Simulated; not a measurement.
NaTaO₃: which input changes reach the field gradients?

Cell: a computed structure from the Materials Project (it need not be an observed phase), taken as it stands.

```cif
data_NaTaO3
_symmetry_space_group_name_H-M 'Pnma'
_symmetry_Int_Tables_number 62
_cell_length_a 5.5200
_cell_length_b 7.7747
_cell_length_c 5.4539
_cell_angle_alpha 90.000
_cell_angle_beta 90.000
_cell_angle_gamma 90.000
loop_
_atom_site_label
_atom_site_type_symbol
_atom_site_symmetry_multiplicity
_atom_site_Wyckoff_symbol
_atom_site_fract_x
_atom_site_fract_y
_atom_site_fract_z
Na Na 4 c 0.9752 0.7500 0.9951
Ta Ta 4 b 0.0000 0.5000 0.5000
O9 O 8 d 0.7891 0.4639 0.2097
O17 O 4 c 0.5147 0.7500 0.0706
```

One atom of each set is listed.

Reference run. All values are calculated (DFT, PBE, plane waves and PAW, scalar-relativistic, 420 eV cutoff, Γ-centred 4×3×4 k-points, Fermi–Dirac smearing 0.02 eV), not measured.

It gives V_zz (10²¹ V/m²) Ta 1.89 (η 0.49), O17 1.57 (η 0.24), Na -0.59 (η 0.88), among others. Each of these runs changes the input as listed (caps on SCF iterations aside):

A. scf.mixing.algorithm: not typed → broyden; scf.mixing.beta: not typed → 0.05; scf.mixing.ndim: not typed → 8
B. hamiltonian.dispersion: not typed → d3bj; scf.mixing.algorithm: not typed → anderson; scf.mixing.beta: not typed → 0.3; hamiltonian.hubbard: not typed → {sites: [{species: Ta, l: d, u_eff: 4.0}], double_counting: amf}

**Question.** How does each run end, and how far do the gradients move?

**Answer.** 

```json
{"run": "A", "Ta V_zz (η)": "1.89 (0.49)", "O17 V_zz (η)": "1.57 (0.24)", "Na V_zz (η)": "-0.59 (0.88)", "largest change of a gradient tensor, all atoms": "0.00", "note": "converged"}
{"run": "B", "Ta V_zz (η)": "1.98 (0.56)", "O17 V_zz (η)": "1.97 (0.18)", "Na V_zz (η)": "-0.60 (0.89)", "largest change of a gradient tensor, all atoms": "0.40", "note": "converged"}
```

Run B moves them most, on O17 (V_zz from 1.57 to 1.97); against its own size the tensor moves most on O9 among sites above 0.3 (by 0.40, V_zz from 1.56 to 1.96).

In run B the shift comes from hamiltonian.hubbard: the other keys steer the path to self-consistency or leave the density as it is.

On the reference run: At this cell the principal stresses reach 5 GPa in size with PBE, which can matter for small gradients. Without spin–orbit coupling the gradients at and beside Ta can be off by some per cent, at some sites by more. With these PAW files V_zz is typically within 2 to 3 % of all-electron values, but misses above 10 % occur on Ta.

Timing: 3 timed runs behind this (inputs of 20 atoms) took 41 to 58 s of wall time each, on one thread of Arm Neoverse V1. Launch command: `dft run input.yaml --threads 1 --pin off --max-ram 3072MiB --backend cpu --events-out ev --progress --plain --runs-dir out`. The hosts were shared, so the times are rough. The program was a development build.
